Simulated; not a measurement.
# InHO2: the cost of one run

Program: an electronic-structure code. Level of theory: DFT PBE, scalar-relativistic, plane waves, PAW. These are calculated values, not measurements.

3 further runs of the same task are left out: 1 that didn't finish, 2 set aside as unsound or not needed.

### 1 The starting structure

The structure is orthorhombic, space group Pmn2_1 (No. 31). The conventional cell has a = 3.270 Å, b = 4.560 Å, c = 5.260 Å, α = 90.00°, β = 90.00°, γ = 90.00°. Around In (site symmetry m) lie 6 O at 2.14 to 2.22 Å. H (site symmetry m) has 1 O at 1.08 Å as nearest neighbours. O (site symmetry m) has 1 H at 1.08 Å as nearest neighbours. O (site symmetry m) has 1 H at 1.47 Å as nearest neighbours.

Coordinates:

```
In H O
1.0
     3.27000    0.00000    0.00000
     0.00000    4.56000    0.00000
     0.00000    0.00000    5.26000
In H O
2 2 4
Direct
  0.00000 0.73562 0.00000
  0.50000 0.26438 0.50000
  0.00000 0.78700 0.48000
  0.50000 0.21300 0.98000
  0.00000 0.98200 0.36400
  0.50000 0.01800 0.86400
  0.00000 0.52200 0.63800
  0.50000 0.47800 0.13800
```

The structure comes from the Crystallography Open Database.

### 2 Random moves and strain, cell strained

The change: strain xx, yy, zz, yz, xz, xy = -1.1, -1.6, -2.3, +2.3, +3.0, +2.2 %; atoms moved by 0.03 Å root mean square, at most 0.05 Å.

Contents of input.yaml:

```yaml
crystal:
  lattice:
    - [3.2339319, 0.0716784, 0.0981]
    - [0.0999552, 4.487268, 0.102828]
    - [0.1578, 0.118613, 5.1401246]
  atoms:
    - { symbol: In, position: [0.0047155963, 0.7355805263, -0.0037927757] }
    - { symbol: In, position: [0.5032538226, 0.2610313158, 0.5036463878] }
    - { symbol: H, position: [-0.00217737, 0.7818201754, 0.4772547529] }
    - { symbol: H, position: [0.4989755352, 0.2117368421, 0.981539924] }
    - { symbol: O, position: [-0.00817737, 0.9844276316, 0.3600342205] }
    - { symbol: O, position: [0.496088685, 0.0181096491, 0.8639372624] }
    - { symbol: O, position: [0.0049480122, 0.518997807, 0.6432870722] }
    - { symbol: O, position: [0.5023700306, 0.4882938596, 0.138095057] }
basis:
  ecutwfc: 420
kpoints:
  mp_grid: { grid: [8, 6, 6] }
hamiltonian:
  xc: pbe
scf:
  occupations: { method: gaussian, width: 0.02 }
output:
  forces: true
  stress: true
  eigenvalues: true
```

Command:

```console
dft run input.yaml --threads 1 --pin off --max-ram 2560MiB --backend cpu --events-out ev --progress --plain --runs-dir out
```

Q: Estimate wall time and peak memory on 1 thread of Arm Neoverse V1, shared host.

About 34 s, with a peak of 0.51 GiB.
